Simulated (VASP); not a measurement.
# HfO₂: density of states

HfO₂, Fm-3m (no. 225), 3 atoms in the cell. PBEsol; PAW potentials Hf_pv, O (PBE set).

## Input

INCAR.step1:
```
SYSTEM = HfO2
GGA = PS ; ISMEAR = 0
SIGMA = 0.03 ; LWAVE = .False.
LCHARG = .True. ; NBANDS = 29
PREC = Accurate ; LASPH = .True.
LREAL = .False. ; ALGO = Normal
EDIFF = 1E-6 ; NELM = 120
GGA_COMPAT = .False. ; ENCUT = 640
EFERMI = MIDGAP ; LMAXMIX = 4
```

INCAR.step2, as INCAR.step1 but for:
```
- ISMEAR = 0
- SIGMA = 0.03
- LCHARG = .True.
+ ISMEAR = -5
+ LCHARG = .False.
+ NEDOS = 4001
+ LORBIT = 11
+ EMIN = -11.2942
+ EMAX = 13.7058
+ ICHARG = 11
```

KPOINTS.step1:
```
k-points
0
Gamma
  8 8 8
```

KPOINTS.step2:
```
Automatic mesh
0
Gamma
  22 22 22
  0 0 0
```

POSCAR:
```
HfO2
1.0
    0.0000000000      2.5575000000      2.5575000000
    2.5575000000      0.0000000000      2.5575000000
    2.5575000000      2.5575000000      0.0000000000
Hf O
1 2
Direct
    0.0000000000      0.0000000000      0.0000000000
    0.7500000000      0.7500000000      0.7500000000
    0.2500000000      0.2500000000      0.2500000000
```

Commands (each step's output is kept before the next begins):
```
cat potpaw_PBE.64/Hf_pv/POTCAR potpaw_PBE.64/O/POTCAR > POTCAR
cp INCAR.step1 INCAR
cp KPOINTS.step1 KPOINTS
mpirun -np 1 vasp_std > vasp.out
cp INCAR.step2 INCAR
cp KPOINTS.step2 KPOINTS
mpirun -np 1 vasp_std > vasp.out
```

## Result

- Gap on the mesh (eV): 3.605
- Fermi level (eV): 5.706

Limits: Spin-orbit coupling is off, though it shifts bands of the heavy elements by a tenth of an eV to more than one.

VASP 6.6.1 took 167 s on 1 core (Intel Xeon Platinum 8375C @ 2.90GHz (Ice Lake)), a shared host.
